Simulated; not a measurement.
## LuTe under compression and expansion

```
Lu Te
1.0
     0.00000    3.00691    3.00691
     3.00691    0.00000    3.00691
     3.00691    3.00691    0.00000
Lu Te
1 1
Direct
  0.00000 0.00000 0.00000
  0.50000 0.50000 0.50000
```

Structure from Materials Project entry mp-1254 (possibly hypothetical), not relaxed further.

Spin–orbit coupling is left out, though it moves levels of the heavy atoms by tenths of an eV or more.

Levels of theory: DFT, r2SCAN, all-electron LAPW, scalar-relativistic; DFT, r2SCAN, PAW with the program's default frozen-core files, scalar-relativistic.

For LAPW: a Γ-centred 12×12×12 k mesh, Fermi–Dirac smearing of 0.08 eV, basis error target 1 meV/atom, no spin polarisation. PAW takes a cutoff of 500 eV at this cell (files made with PBE, cores remade for this functional). The runs share mesh, smearing and spin set-up. Plane-wave (PAW) pressures include the program's estimate of the Pulay term.

The cell above is scaled evenly, with fractional coordinates and shape held.

```csv
V/V(cell),V (Å³/atom),"P, LAPW (GPa)","P, PAW (GPa)","free energy over the lowest listed, PAW (meV/atom)"
0.9405,25.569,5.29,5.29,26.5
0.9800,26.643,?,?,?
1.0000,27.187,0.22,0.22,0.0
1.0200,27.731,-1.15,-1.15,1.6
1.0600,28.818,-3.49,-3.49,17.7
```

Question: Fill in the row V/V(cell) = 0.9800.

Answer: P, LAPW (GPa) = 1.75, P, PAW (GPa) = 1.75, free energy over the lowest listed, PAW (meV/atom) = 3.3.

Question: What do Birch–Murnaghan fits to the pressures give?

Answer: LAPW: V0 = 27.27 Å³/atom, B0 = 71 GPa, B0′ = 4.3; PAW: V0 = 27.27 Å³/atom, B0 = 71 GPa, B0′ = 4.3.

PAW's V0 lies 0.00 % from the all-electron value and its B0 0.0 %. Symmetry fixes shape and coordinates here, so this is the relaxed modulus.

Run times: 10 timed runs behind this (inputs of 2 atoms) needed 23 to 51 s of wall time each (median 36 s), on one thread of Arm Neoverse V1. Launch command: `dft run input.yaml --threads 1 --pin off --max-ram 2048MiB --backend cpu --events-out ev --progress --plain --runs-dir out`. The hosts were shared, and the program was a development build.
